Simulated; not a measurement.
**TaWC2: the effect of strain**

The system is TaWC2.

```
W Ta C
1.0
     1.54042    0.90751    5.10162
    -1.54042    0.90751    5.10162
     0.00000   -1.81502    5.10162
W Ta C
1 1 2
Direct
  0.00000 0.00000 0.00000
  0.50000 0.50000 0.50000
  0.25093 0.25093 0.25093
  0.74907 0.74907 0.74907
```

The cell comes from a database or a generator and needn't be the stable form of this composition.

The cell isn't the ideal one: strained by -2 %.

Alike in all runs:

```yaml
Program: an electronic-structure code
Task: single point
Functional: PBE
Potentials_or_basis: built-in PAW
Cutoff: "420 eV (not typed: the program's choice for these potentials)"
k_mesh: 7 × 7 × 7
Occupations: fermi-dirac, width 0.05 eV
Spin: no spin polarisation
```

| strain | pressure (GPa) |
| --- | --- |
| -0.02 | 4.6 |
| -0.01 | ? |
| 0.01 | -5.8 |

Q: What does the run with strain -0.01 give?

A: Pressure 1.0 GPa.

Cost: 3 timed runs behind this (PBE single point; inputs of 4 atoms) took 1.4 to 1.9 s of wall time each, on 2 threads of Intel Xeon 6975P-C (Granite Rapids). The hosts were shared, and the program was a development build.
